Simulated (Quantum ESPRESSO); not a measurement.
**BiTeBr under changes of volume**

One of the cells (36.500 Å³/atom); the others are scaled copies at fixed shape and fractional positions:

```
Bi Te Br
1.0
     4.30963    0.00000    0.00000
    -2.15481    3.73224    0.00000
     0.00000    0.00000    6.80777
Bi Te Br
1 1 1
Direct
  0.00000 0.00000 0.00615
  0.33333 0.66667 0.26093
  0.66667 0.33333 0.73292
```

The cell is a database's computed one.

| Quantity | Value |
| --- | --- |
| Program | Quantum ESPRESSO 7.5 |
| Functional | PBEsol |
| Potentials or basis | PseudoDojo 0.4.1 SR PBEsol standard |
| Cutoff | 1088 eV |
| Density cutoff | 4354 eV |
| k mesh | 7 × 7 × 4 |
| Occupations | fermi-dirac, width 0.05 eV |
| Spin | no spin polarisation |

```csv
volume (Å³/atom),energy over the lowest point (meV/atom),pressure (GPa)
34.310,6.61,1.7
35.040,1.12,0.7
35.770,0.00,-0.2
36.500,2.78,-1.0
37.230,9.04,-1.7
37.960,?,?
38.690,30.52,-2.9
```

What does the run at 37.960 Å³/atom give?

Energy over the lowest point 18.39 meV/atom; pressure -2.4 GPa.

Worked out: A Birch-Murnaghan fit of order 3 (a polynomial in V^(-2/3)) to the other rows has its minimum at 35.60 Å³/atom with B0 = V·E''(V) = 43 GPa and B' = 4.6 at fixed shape and positions, which overstates the stiffness. It gives 18.40 meV/atom at 37.960 Å³/atom, against the run's 18.39, and -dE/dV = -2.4 GPa, against -2.4.

Energies are extrapolated to zero smearing.

Caveats: this functional lacks dispersion, which binds the layers, so the pressure and a relaxed spacing across them are unreliable.

Cost: 7 timed runs behind this (PBEsol single point; inputs of 3 atoms) needed 98 s to 2.3 min of wall time each (median 1.8 min), on 2 MPI ranks of AMD EPYC 7571. Launch command: `OMP_NUM_THREADS=1 mpirun -n 2 pw.x -nk 2 -in pw.in > pw.out`. The hosts were shared with other jobs.
